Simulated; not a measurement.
# AsF3: the cost of one run

Computed with an electronic-structure code (DFT, PBE, plane-wave PAW, default files, scalar-relativistic, as far as a step names no other, unless a step's input says otherwise).

## Step 1: The structure to begin with

It takes space group Pna2_1 (No. 33, orthorhombic). The conventional cell has a = 6.763 Å, b = 5.068 Å, c = 7.151 Å, α = 90.00°, β = 90.00°, γ = 90.00°. As (site symmetry 1) has 3 F at 1.75 to 1.76 Å as nearest neighbours. F (site symmetry 1) has 1 As at 1.76 Å as nearest neighbours. Around F (site symmetry 1) lie 1 As at 1.75 Å.

As a file:

```cif
data_structure
_symmetry_space_group_name_H-M 'Pna2_1'
_symmetry_Int_Tables_number 33
_cell_length_a 6.7629
_cell_length_b 5.0685
_cell_length_c 7.1507
_cell_angle_alpha 90.000
_cell_angle_beta 90.000
_cell_angle_gamma 90.000
_cell_volume 245.11
loop_
_atom_site_label
_atom_site_type_symbol
_atom_site_symmetry_multiplicity
_atom_site_Wyckoff_symbol
_atom_site_fract_x
_atom_site_fract_y
_atom_site_fract_z
_atom_site_occupancy
As1 As 4 a 0.20920 0.46030 0.75587 1
F1 F 4 a 0.31949 0.18732 0.64480 1
F2 F 4 a 0.06066 0.09849 0.31114 1
F3 F 4 a 0.30966 0.13145 0.04299 1
```

## Step 2: First run, atoms as given

Input file input.yaml:

```yaml
crystal:
  lattice:
    - [6.76293413, 0.0, 0.0]
    - [0.0, 5.06847827, 0.0]
    - [0.0, 0.0, 7.15071229]
  atoms:
    - { symbol: As, position: [0.2091962, 0.46029721, 0.7558717] }
    - { symbol: As, position: [0.7908038, 0.53970279, 0.2558717] }
    - { symbol: As, position: [0.7091962, 0.03970279, 0.7558717] }
    - { symbol: As, position: [0.2908038, 0.96029721, 0.2558717] }
    - { symbol: F, position: [0.31949315, 0.18731848, 0.64480478] }
    - { symbol: F, position: [0.68050685, 0.81268152, 0.14480478] }
    - { symbol: F, position: [0.81949315, 0.31268152, 0.64480478] }
    - { symbol: F, position: [0.18050685, 0.68731848, 0.14480478] }
    - { symbol: F, position: [0.06065915, 0.09848772, 0.31113505] }
    - { symbol: F, position: [0.93934085, 0.90151228, 0.81113505] }
    - { symbol: F, position: [0.56065915, 0.40151228, 0.31113505] }
    - { symbol: F, position: [0.43934085, 0.59848772, 0.81113505] }
    - { symbol: F, position: [0.30965621, 0.13145397, 0.04299047] }
    - { symbol: F, position: [0.69034379, 0.86854603, 0.54299047] }
    - { symbol: F, position: [0.80965621, 0.36854603, 0.04299047] }
    - { symbol: F, position: [0.19034379, 0.63145397, 0.54299047] }
kpoints:
  mp_grid: { grid: [4, 5, 4] }
scf:
  occupations: { method: fermi_dirac, width: 0.02 }
hamiltonian:
  xc: pbe
  pseudopotentials: { kind: paw }
output:
  forces: true
  stress: true
  populations: true
  efg: { quadrupole_moments_barn: { As: 0.311 }, contact_densities: true }
```

The run is started by

```
$ dft run input.yaml --threads 1 --pin off --max-ram 2560MiB --backend cpu --events-out ev --progress --plain --runs-dir out
```

**Question.** How long does this run take on 1 thread of Arm Neoverse V2, shared host, and how much memory does it need?

About 60 s, with a peak of 0.67 GiB.
